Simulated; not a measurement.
# TaSb2 (C2/m): other levels of theory at one geometry

One table from this session's results is given with a row withheld; the runs are named, their logs left out.

Computed with an electronic-structure code (DFT at several levels, plane waves, PAW, unless a step's input says otherwise).

1 further run of the same task is left out (it didn't finish). Runs told in other sessions of the task aren't counted.

## The starting structure

Symmetry: C2/m, No. 12, monoclinic system. The conventional cell has a = 10.350 Å, b = 3.693 Å, c = 8.384 Å, α = 90.00°, β = 120.51°, γ = 90.00°. Around Sb (site symmetry m) lie 3 Sb at 2.82 to 3.07 Å and 3 Ta at 2.87 to 2.92 Å. Sb (site symmetry m) has 5 Ta at 2.94 to 3.01 Å and 3 Sb at 3.33 to 3.34 Å in its first shell of neighbours. Around Ta (site symmetry m) lie 8 Sb at 2.87 to 3.01 Å and 1 Ta at 3.11 Å.

Structure file:

```xyz
6
Lattice="5.1748 -1.8467 0.0073 5.1748 1.8467 0.0073 -4.2661 0.0000 7.2175" Properties=species:S:1:pos:R:3 pbc="T T T"
Sb   -0.7465    0.0000    3.8619
Sb    6.8298    0.0000    3.3701
Sb    3.7118    0.0000    0.8171
Sb    2.3716    0.0000    6.4149
Ta    5.3308    0.0000    5.8711
Ta    0.7526    0.0000    1.3609
```

This cell comes from an earlier session at PBE: 23.009 Å³/atom at 0.02 GPa, on a 8×8×4 mesh, no gap.

Levels to run: PBE+SOC; r²SCAN; PBEsol; LDA. Hardware: 4 threads of Arm Neoverse V2, shared host.

The first run:

The input, input.yaml:

```yaml
crystal:
  lattice:
    - [5.1747506144, -1.846669092, 0.0072719529]
    - [5.1747506144, 1.846669092, 0.0072719529]
    - [-4.2661465288, 0.0, 7.2174810496]
  atoms:
    - { symbol: Sb, position: [0.1483157505, 0.1483157505, 0.534782406] }
    - { symbol: Sb, position: [0.8516842495, 0.8516842495, 0.465217594] }
    - { symbol: Sb, position: [0.4049736697, 0.4049736697, 0.1124003452] }
    - { symbol: Sb, position: [0.5950263303, 0.5950263303, 0.8875996548] }
    - { symbol: Ta, position: [0.8496812762, 0.8496812762, 0.8117452771] }
    - { symbol: Ta, position: [0.1503187238, 0.1503187238, 0.1882547229] }
basis:
  ecutwfc: 420
  ecutrho_ratio: 4
kpoints:
  mp_grid: { grid: [8, 8, 4] }
hamiltonian:
  xc: pbe
scf:
  occupations: { method: gaussian, width: 0.05 }
output:
  forces: true
  stress: true
  eigenvalues: true
  populations: true
  dos: { projected: true, de: 0.02 }
  write_density: true
  write_potential: true
  elf: true
  volumetric_format: npy
magnetization:
  noncollinear: true
  spin_orbit: true
```

On the command line:

```bash
$ dft run input.yaml --threads 4 --pin off --max-ram 7168MiB --backend cpu --events-out ev --progress --plain --runs-dir out
```

Among the steps run: PBE+SOC; r²SCAN; PBEsol; LDA.

One table of the session follows, with a row left open; its other results are not shown here.

| level | pressure (GPa) |
| --- | --- |
| PBE | 0.0 |
| LDA | ? |
| PBEsol | -4.3 |
| PBE+SOC | 0.0 |
| r²SCAN | -1.6 |

**Question.** Estimate the row for LDA.

The run gave: pressure (GPa): -6.6. In the column «pressure (GPa)» it is the lowest.

The pressure runs from -6.6 GPa (LDA) to 0.0 GPa (PBE+SOC); a negative pressure means that level wants a smaller cell, a positive one a larger cell. Total energies of different levels have different zeros and can't be compared.

Wall time of the runs with 6 atoms in the input: PBEsol single point, 7.3 s; LDA single point, 7.3 s; r2SCAN single point, 20 s; PBE single point, 48 s; PBE single point with spin-orbit coupling, 93 s. They ran on 4 threads of Arm Neoverse V2. Each time covers all that its run computed. The machines were shared, and the program was a development build.
